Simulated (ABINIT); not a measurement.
TiAu:

```
Au Ti
1.0
     4.61507    0.00000    0.00000
     0.00000    2.95519    0.00000
     0.00000    0.00000    4.94751
Au Ti
2 2
Cartesian
  3.4613 1.4776 3.3440
  1.1538 1.4776 1.6035
  3.4613 0.0000 0.8896
  1.1538 0.0000 4.0579
```

The cell is a database's computed one.

- Program: ABINIT 10.8.3 (patched build)
- Task: single point
- Functional: PBEsol
- Potentials or basis: JTH PAW PBE v2.0
- Cutoff: 544 eV
- k mesh: 6 × 9 × 6
- Occupations: fermi-dirac, width 0.05 eV
- Spin: no spin polarisation

On this cell: pressure -5.7 GPa; largest force 0.332 eV/Å; band gap on the k mesh none (metal or under the smearing width).

The same run follows on a disturbed copy (atoms moved at random, drawn with an rms of 0.05 Å):

```xyz
4
Lattice="4.6151 0.0000 0.0000 0.0000 2.9552 0.0000 0.0000 0.0000 4.9475" Properties=species:S:1:pos:R:3 pbc="T T T"
Au    3.5187    1.5001    3.3716
Au    1.1618    1.4843    1.6130
Ti    3.4319   -0.0471    0.9200
Ti    1.1728   -0.0377    4.0993
```

What changes?

The energy (extrapolated to zero smearing) moves by +5.9 meV/atom; pressure -5.5 GPa; largest force 0.501 eV/Å; band gap on the k mesh none (metal or under the smearing width).

Forces on the atoms (eV/Å):
```
Au  -0.265 -0.195  0.131
Au  -0.039 -0.151  0.016
Ti   0.201  0.181  0.315
Ti   0.104  0.164 -0.462
```

Stress tensor (GPa, compression positive):
```
-4.32  0.11 -0.23
 0.11 -7.52 -0.12
-0.23 -0.12 -4.57
```

Caveats: the PAW data sets were made with another functional, which shifts forces and pressure a little.

Cost: of two timed runs behind this (PBEsol single point; inputs of 4 atoms), the shorter needed 49 s of wall time and the longer 1.9 min, on 4 MPI ranks of Intel Xeon 6975P-C (Granite Rapids). Launch command: `mpirun --bind-to none -np 4 abinit run.abi > log 2>&1`. The hosts were shared, so the times are rough.
